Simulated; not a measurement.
## Calculated coordination and N-14 quadrupole coupling for AlH12N3F6

Cell: a Materials Project structure (computed, not necessarily an observed phase), atoms as given.

```
Al H N F
1.0
     9.06348    0.00000    0.00000
     0.00000    4.53098    4.44656
     0.00000   -4.53098    4.44656
Al H N F
2 24 6 12
Direct
  0.50000 0.50063 0.50063
  0.00000 0.00063 0.00063
  0.69059 0.14109 0.50185
  0.30940 0.50185 0.14109
  0.80941 0.64109 0.00185
  0.19059 0.00185 0.64109
  0.68158 0.87147 0.49341
  0.31842 0.49341 0.87147
  0.81842 0.37147 0.99341
  0.18158 0.99341 0.37147
  0.82061 0.00664 0.62817
  0.17938 0.62817 0.00664
  0.67939 0.50663 0.12817
  0.32061 0.12817 0.50663
  0.81160 0.99844 0.36006
  0.18840 0.36006 0.99844
  0.68840 0.49844 0.86006
  0.31160 0.86006 0.49844
  0.06347 0.36731 0.49428
  0.93653 0.49428 0.36731
  0.43653 0.86731 0.99428
  0.56347 0.99428 0.86731
  0.06572 0.63123 0.49968
  0.93428 0.49968 0.63123
  0.43428 0.13123 0.99968
  0.56572 0.99968 0.13123
  0.75075 0.00169 0.49881
  0.24925 0.49881 0.00169
  0.74925 0.50170 0.99881
  0.25075 0.99881 0.50170
  0.00000 0.49989 0.49989
  0.50000 0.99989 0.99989
  0.50000 0.29553 0.29553
  0.00000 0.79553 0.79553
  0.50000 0.70608 0.70608
  0.00000 0.20608 0.20608
  0.69273 0.43806 0.56347
  0.30727 0.56347 0.43806
  0.80727 0.93806 0.06347
  0.19273 0.06347 0.93806
  0.56264 0.69381 0.30841
  0.43736 0.30841 0.69381
  0.93736 0.19381 0.80841
  0.06264 0.80841 0.19381
```

Sites (sets of like atoms) are named by element and the number of their first atom in this list.

All values are calculated (DFT, r2SCAN, plane waves and PAW, scalar-relativistic, 500 eV cutoff, Γ-centred 3×4×4 k-points, Fermi–Dirac smearing 0.02 eV), not measured.

Q(N-14) = 20.44 mb.

**Question.** Order the N environments from the weakest to the strongest quadrupole coupling.
A. N31: 4 H at 1.02 Å
B. N27: 4 H at 1.04 Å

**Answer.** B (0.049 MHz, η = 0.99), A (0.270 MHz, η = 0.27).

Like point charges on the first shell alone (each adding as 1/d³) would put N27 above N31: the covalent part of each bond and the atoms beyond the first shell count as well.

The largest force is 0.4 eV/Å, so the atoms aren't at the calculated equilibrium and relaxing them would move these values.

The run behind this (44 atoms in its input) took 3.3 min (wall time) on one thread of Arm Neoverse V1. Command: `dft run input.yaml --threads 1 --pin off --max-ram 2560MiB --backend cpu --events-out ev --progress --plain --runs-dir out`. The host was shared, and the program was a development build.
